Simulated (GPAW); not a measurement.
Crystal: LaMg.

```
La Mg
1.0
     3.96500    0.00000    0.00000
     0.00000    3.96500    0.00000
     0.00000    0.00000    3.96500
La Mg
1 1
Direct
  0.50000 0.50000 0.50000
  0.00000 0.00000 0.00000
```

```yaml
Program: GPAW 26.7.0
Task: single point
Functional: PBE
Potentials_or_basis: GPAW PAW data sets (gpaw-data 1.2.1)
Cutoff: 800 eV
Basis: pw
k_mesh: 7 × 7 × 7
Occupations: fermi-dirac, width 0.05 eV
Spin: no spin polarisation
```

On this cell: pressure 0.3 GPa; largest force zero by symmetry; band gap on the k mesh none (metal or under the smearing width).

The same run follows on a disturbed copy (atoms moved at random, drawn with an rms of 0.05 Å):

```xyz
2
Lattice="3.9650 0.0000 0.0000 0.0000 3.9650 0.0000 0.0000 0.0000 3.9650" Properties=species:S:1:pos:R:3 pbc="T T T"
La    2.0215    1.9338    2.0333
Mg    0.0084    0.0038    0.0587
```

What does the disturbed cell give?

The energy (extrapolated to zero smearing) moves by +2.8 meV/atom; pressure 0.3 GPa; largest force 0.179 eV/Å; band gap on the k mesh none (metal or under the smearing width).

Forces in eV/Å, atoms in the order of the input:
```
La  -0.090  0.153  0.023
Mg   0.090 -0.153 -0.023
```

Caveats: one-centre terms of the f shell are cut off.

Timing: of two timed runs behind this (PBE single point; inputs of 2 atoms), the shorter needed 21 s of wall time and the longer 2.4 min, on one thread of Intel Xeon Platinum 8488C (Sapphire Rapids). The hosts were shared with other jobs, which can slow a run.
